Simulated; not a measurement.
An elastic constant from a strain scan in Mo

Theory: DFT PBE, scalar-relativistic, plane waves, PAW. Cutoff 420 eV, Γ-centred 26×26×26 k-points, Gaussian smearing of 0.15 eV. No spin polarisation. Energies are free energies at this smearing, counted from the undisturbed cell; pressure is positive in compression.

Zero of the scan (relaxed at this level; with this scan's settings it stands at 0.1 GPa):

```xyz
1
Lattice="-1.5802 1.5802 1.5802 1.5802 -1.5802 1.5802 1.5802 1.5802 -1.5802" Properties=species:S:1:pos:R:3 pbc="T T T"
Mo    0.0000    0.0000    0.0000
```

The cell is strained by ε times the Voigt pattern (0, 0, 0, 0, 1, 0) (xx, yy, zz, yz, xz, xy; engineering shear) with fractional coordinates fixed. The cell holds 1 atom in V0 = 15.78 Å³. The stress column is τ = (1/V0) dE/dε, got from the stress tensor σ (compression positive) at each point as −det(1 + εP) σ : P(1 + εP)⁻¹, with P the pattern as a tensor.

```csv
ε,ΔE (meV/atom),τ (GPa)
-0.0175,1.519,-1.764
-0.0150,1.115,-1.511
-0.0125,0.775,-1.258
-0.0100,0.496,-1.006
-0.0075,0.279,-0.754
-0.0050,0.125,-0.502
-0.0025,0.032,-0.251
0.0000,0.000,0.000
0.0025,0.032,0.251
0.0050,0.125,0.502
0.0075,0.279,0.754
0.0100,0.496,1.006
0.0125,0.775,1.258
0.0150,1.115,1.511
0.0175,1.519,1.764
0.0200,?,?
```

Problem. Which combination of elastic constants does this scan measure, and how large is it?

Solution. For small ε, τ = τ0 + Kε with K = pᵀCp, which for this pattern is C44 in the cubic axes. The parabola through τ at ε = -0.0025, 0 and 0.0025 has slope K = 100 GPa at zero. The energies per cell, E = NΔE, of the wider pair ε = ±0.0175 give K = 2[E(ε₊)/ε₊ − E(ε₋)/ε₋]/[(ε₊ − ε₋)V0] = 101 GPa, in agreement.

Problem. Predict the withheld row at ε = 0.0200 from the harmonic law, and compare.

Solution. ΔE = V0(τ0 ε + Kε²/2)/N = 1.979 meV/atom and τ = 2.01 GPa. The calculation gives 1.985 meV/atom and 2.02 GPa, a miss of 0.01 meV/atom at most, so the harmonic law still holds here.

In a metal these slopes depend on the k mesh and the smearing.

Cost: 9 runs of about 1.5 core-minutes in all, on Intel Xeon 6975P-C (Granite Rapids) (shared hosts).